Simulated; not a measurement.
A plane-wave DFT run (scalar-relativistic PAW potentials unless the input names others): input and command.

```yaml
crystal:
  lattice:
    - [-2.5064381127, 0.0, 0.0]
    - [-1.2532190563, -2.1706390786, 0.0]
    - [-2.5065634346, -1.4471650737, 13.233694904]
  atoms:
    - { symbol: B, position: [-0.2500291667, -0.2500291667, 0.875] }
    - { symbol: B, position: [0.0833208333, 0.0833208333, 0.375] }
    - { symbol: B, position: [0.5833291667, 0.5833291667, 0.125] }
    - { symbol: B, position: [0.2499791667, 0.2499791667, 0.625] }
    - { symbol: "N", position: [0.2499958333, 0.2499958333, 0.125] }
    - { symbol: "N", position: [-0.0833541667, -0.0833541667, 0.625] }
    - { symbol: "N", position: [0.0833041667, 0.0833041667, 0.875] }
    - { symbol: "N", position: [0.4166541667, 0.4166541667, 0.375] }
basis:
  ecutwfc: 420
  ecutrho_ratio: 1
kpoints:
  mp_grid: { grid: [10, 10, 2] }
hamiltonian:
  xc: pbe
  dispersion: d3bj
scf:
  occupations: { method: gaussian, width: 0.05 }
  max_iter: 60
output:
  forces: true
  eigenvalues: true
  stress: true
```

```bash
dft run input.yaml --threads 2 --pin off --max-ram 5120MiB --backend cpu --events-out ev --progress --plain --runs-dir out
```

Abridged log:
```
Pseudopotentials: kind: paw
Pseudopotential: B, paw, valence charge 3, recommended cutoff 420 eV (normal)
Pseudopotential: N, paw, valence charge 5, recommended cutoff 420 eV (normal)
Functional definition: PBE
Crystal: 8 atoms, lattice volume = 71.999 Å³
Basis set: ecut = 420 eV, 1401 PW (Γ), exchange–correlation on 32×32×144 points (8 copies of the dense FFT grid, shifted against one another)
Bands: 24, of which v1, the nominal top of the filled ones, is band 16 counted from 1 (15 counted from 0)
Symmetry: 4 space group operations
Space group: C2/m (ITA 12), of the structure as read, at distance tolerance 4.2e-5 Å
k-points: 62 of 200
Initial density: superposition of atomic densities (neutral atoms: chi_scale 0, normalization atom), corrected by the library's trained network
Initial wavefunctions: pseudopotential atomic-orbital guess
Functional: x = pbe(κ = 0.804, μ = 0.21951497), c = pbe(β = 0.06672455)
SCF iter   1: F=—  HF=-2171.049008 eV  |F-HF|=—  |Δ(HF+E_count)|=         —  Δρ=3.15e-3  dr2=3.95e-3  ethr=1.77e-3  ⟨swp⟩=6.3  Hψ=7616  notcnv=0  defer=8
SCF iter   2: F=—  HF=-2171.051703 eV  |F-HF|=—  |Δ(HF+E_count)|=   2.69e-3  Δρ=1.17e-3  dr2=4.44e-4  ethr=1.24e-5  ⟨swp⟩=2.0  Hψ=3088  notcnv=0  defer=103
SCF iter   3: F=—  HF=-2171.052283 eV  |F-HF|=—  |Δ(HF+E_count)|=   5.80e-4  Δρ=6.51e-4  dr2=7.06e-5  ethr=1.39e-6  ⟨swp⟩=2.0  Hψ=2196  notcnv=0  defer=35
automatic band count: iteration 3 solves 22 bands in place of 24: the levels show a gap, and the empty bands left out lie too high to hold charge; the band table lists the bands solved (type scf.n_extra_bands for more)
SCF iter   4: F=—  HF=-2171.049541 eV  |F-HF|=—  |Δ(HF+E_count)|=   2.74e-3  Δρ=1.38e-4  dr2=1.25e-5  ethr=2.21e-7  ⟨swp⟩=2.0  Hψ=2253  notcnv=0  defer=35
SCF iter   5: F=—  HF=-2171.049554 eV  |F-HF|=—  |Δ(HF+E_count)|=   1.23e-5  Δρ=3.64e-5  dr2=2.95e-7  ethr=3.91e-8  ⟨swp⟩=2.0  Hψ=2003  notcnv=0  defer=35
SCF iter   6: F=-2171.049555 eV  HF=-2171.049555 eV  |F-HF|=2.17e-7  |Δ(HF+E_count)|=   1.21e-6  Δρ=1.42e-5  dr2=4.05e-8  ethr=3.13e-10  ⟨swp⟩=8.5  Hψ=6342  notcnv=0
SCF 1 converged in 6 iterations: F = -2171.049555 eV  dr2 = 4.05e-8
SCF converged after 6 iterations
Free energy (F): -2171.049555 eV
Harris-Foulkes:  -2171.049555 eV  (|F-HF|=2.17e-7)
Internal energy: -2171.049555 eV  (E = F + TS)
E sigma→0 (E₀):  -2171.049555 eV
Fermi energy:    6.877579 eV
  E_disp       = -1.132210  (pairwise vdW)
--- Forces (eV/Å), atoms counted from 1 ---
  atom   1  B     -0.00000933    -0.00000539    -0.01200881
  atom   2  B     -0.00011949    -0.00006899    -0.00771045
  atom   3  B      0.00000933     0.00000539     0.01200881
  atom   4  B      0.00011949     0.00006899     0.00771045
  atom   5  N      0.00007862     0.00004539     0.03675350
  atom   6  N     -0.00036653    -0.00021162     0.03532446
  atom   7  N     -0.00007862    -0.00004539    -0.03675350
  atom   8  N      0.00036653     0.00021162    -0.03532446
--- Stress (GPa, compression-positive) ---
       -1.038572       0.000249       0.000420
        0.000249      -1.038860       0.000242
        0.000421       0.000243      -0.203155
  P = ⅓ Tr σ = -0.7602 GPa (-7.602 kbar)
```

Task: What should be changed?

Result: The fault is a density cutoff too low for products of the waves, which reach up to 4 times the waves' cutoff (basis.ecutrho_ratio: not typed → 1, the first being the value of the sound run). Setting it back cures it. The log, from which this was withheld above, says: «Warning: basis.ecutrho_ratio = 1 (ecutrho = 420 eV) is below the records' recommended 1680 eV» «settings of this run that can trade accuracy for cost: basis.ecutrho_ratio < 4. Do not mix this run's numbers with those of runs without the same settings; the input reference describes each key» The run converged all the same, with an energy at zero smearing 38.60 meV/atom below the reference's, pressure -0.76 GPa, largest force 0.037 eV/Å, gap on the mesh 4.14 eV, so convergence alone doesn't show that an input is right. A reference run from the same start on usual settings converged with pressure -0.05 GPa, largest force 0.014 eV/Å, gap on the mesh 4.14 eV.

The run took 3.8 s on 2 threads of Arm Neoverse V1, with other jobs on the host, peak memory 0.37 GiB.